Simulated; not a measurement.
Relaxed bulk ZrSi$_{2}$, space group Cmcm (No. 63):

Space group Cmcm (No. 63). a = 3.674 Å, b = 14.566 Å, c = 3.657 Å, α = 90.00°, β = 90.00°, γ = 90.00°
| atom | site | symmetry | x | y | z |
| --- | --- | --- | --- | --- | --- |
| Zr | 4c | m2m | 0.0000 | 0.1047 | 0.2500 |
| Si | 4c | m2m | 0.0000 | 0.4460 | 0.2500 |
| Si | 4c | m2m | 0.5000 | 0.2498 | 0.2500 |

Computed with an electronic-structure code, DFT PBEsol, scalar-relativistic, plane waves, PAW. Cutoff 420 eV, k spacing 0.19 to 0.25 Å⁻¹, dipole correction; no spin polarisation.

Slabs with different planes and terminations (top/bottom plane) are cut from it in 1×1 cells and relaxed. Each holds whole formula units counted by Zr and an excess Δn of Si (negative: a deficit); ΔE is its energy over those formula units in the bulk and the excess in the standard state of Si. The formation energy of ZrSi$_{2}$ is -2.284 eV a formula unit (uncorrected), so Δμ(Si) runs from -1.142 eV to 0 if no other compound intervenes.

```
                slab A (Å²)  Δn(Si)  ΔE (eV)
 (010) Zr/Si, Zr4Si8   13.44       0    3.732
(010) Si/Si, Zr4Si10   13.44   +2.00    3.197
(110) Si/Si, Zr8Si18   27.47   +2.00    6.055
 (010) Zr/Zr, Zr4Si6   13.44   -2.00    4.275
```

Task: Work out each slab's surface energy at the Si-rich and Si-poor ends.

Result: γ = [ΔE − Δn·Δμ(Si)]/(2A) × 16.02 J/m² per eV/Å², the mean of both faces:

| slab | Si-rich (J/m²) | Si-poor (J/m²) |
| --- | --- | --- |
| (010) Zr/Si, Zr4Si8 | 2.22 | 2.22 |
| (010) Si/Si, Zr4Si10 | 1.91 | 3.27 |
| (110) Si/Si, Zr8Si18 | 1.77 | 2.43 |
| (010) Zr/Zr, Zr4Si6 | 2.55 | 1.19 |

Task: Does the lowest surface change with the conditions?

Result: Yes: among these slabs (110) Si/Si, Zr8Si18 is lowest at the Si-rich end and (010) Zr/Zr, Zr4Si6 at the Si-poor end. Their lines cross where (ΔE − Δn·Δμ)/A is equal, at Δμ(Si) = -0.44 eV, with γ = 2.02 J/m².

Only the planes named were cut, so another facet can lie lower still. Reconstructions in larger cells weren't sought.

The switch from Si-covered (110) to Zr-terminated (010) follows from the surface stoichiometry. Strong Zr-Si bonding, with Zr d and Si p states mixing, makes the compound's formation strongly exothermic, so a Si-poor reservoir binds Si tightly and penalises any surface that carries an excess. The two Si/Si slabs have the same excess, but (110) spreads it over about twice the area and therefore responds more weakly.

The mixed (010) slab lies almost exactly at the mean of the Si/Si and Zr/Zr slabs at both ends. This suggests that it exposes one face of each kind and that the faces barely interact, which is why it is never the lowest.

The value of 1.19 J/m² for the Zr termination is probably out of reach in equilibrium with bulk ZrSi$_{2}$, because the known monosilicide ZrSi should form before elemental Zr does and cut off the Si-poor end. Whether the crossing at -0.44 eV survives depends on the formation energy of ZrSi, so a Zr-terminated equilibrium surface isn't yet established.

Run times: 13 of the runs behind this (inputs of 2 to 26 atoms) needed 0.85 s to 24 min of wall time each (median 4.1 min), on 1 to 4 threads of Intel Xeon 6975P-C (Granite Rapids) or Intel Xeon at 2.5 GHz (Skylake/Cascade Lake), where recorded. Among them: PBEsol single point (6 runs, 6 to 26 atoms), 3.5 s to 4.9 min each on 1 to 4 threads; PBEsol cell relaxation (6 atoms), 9 min on one thread; PBEsol relaxation (4 runs, 10 to 26 atoms), 4.1 to 24 min each on 1 to 4 threads. Launch command of the longest: `dft run input.yaml --threads 1 --pin off --max-ram 2560MiB --backend cpu --events-out ev --progress --plain --runs-dir out`. This isn't a like-for-like benchmark. Some hosts were shared with other jobs. The program was a development build.
